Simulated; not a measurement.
The system is AlIr.

```
Ir Al
1.0
     2.99455    0.00000    0.00000
     0.00000    2.99455    0.00000
     0.00000    0.00000    2.99455
Ir Al
1 1
Direct
  0.50000 0.50000 0.50000
  0.00000 0.00000 0.00000
```

The cell comes from a database or a generator and needn't be the stable form of this composition.

Base run:

```yaml
Program: an electronic-structure code
Functional: r2SCAN
Potentials_or_basis: built-in PAW
Cutoff: "500 eV (not typed: the program's choice for these potentials)"
k_mesh: 5 × 5 × 5
Occupations: fermi-dirac, width 0.05 eV
Spin: no spin polarisation
```

Its results: band gap on the k mesh 1.24 eV, indirect (least direct gap 2.05 eV); pressure -1.3 GPa.

Problem. After a change of settings the same cell gave: band gap on the k mesh 1.54 eV, indirect (least direct gap 2.93 eV); pressure -3.5 GPa. Which change was it?
A. functional from r2SCAN to HSE06; cutoff from 500 eV (not typed: the program's choice for these potentials) to 420 eV (not typed: the program's choice for these potentials)
B. functional from r2SCAN to PBE0; cutoff from 500 eV (not typed: the program's choice for these potentials) to 420 eV (not typed: the program's choice for these potentials)
C. functional from r2SCAN to r2SCAN0
D. functional from r2SCAN to PBEsol; cutoff from 500 eV (not typed: the program's choice for these potentials) to 420 eV (not typed: the program's choice for these potentials)

Solution. A.

HSE06 gives the wider gap, since exact exchange removes part of the self-interaction.

Caveats: odd divisions of the mesh miss points on the zone boundary, where band edges often lie, so the gap on the mesh can be too wide; spin-orbit coupling is left out, which moves the levels of the heavy elements; the PAW data sets come from PBE, with cores solved anew for the run's functional, which leaves a small shift of forces and pressure; the density of states is complete only up to the lowest level of the last band computed; the thresholds are loose for stress (some runs).

Run times: 6 timed runs behind this (inputs of 2 atoms) took 0.31 to 4.8 s of wall time each (median 2.1 s), on 2 threads of AMD EPYC 9R45 (Zen 5). Launch command: `dft run input.yaml --threads 2 --pin off --max-ram 5632MiB --backend cpu --events-out ev --progress --plain --runs-dir out`. The hosts were shared, and the program was a development build.
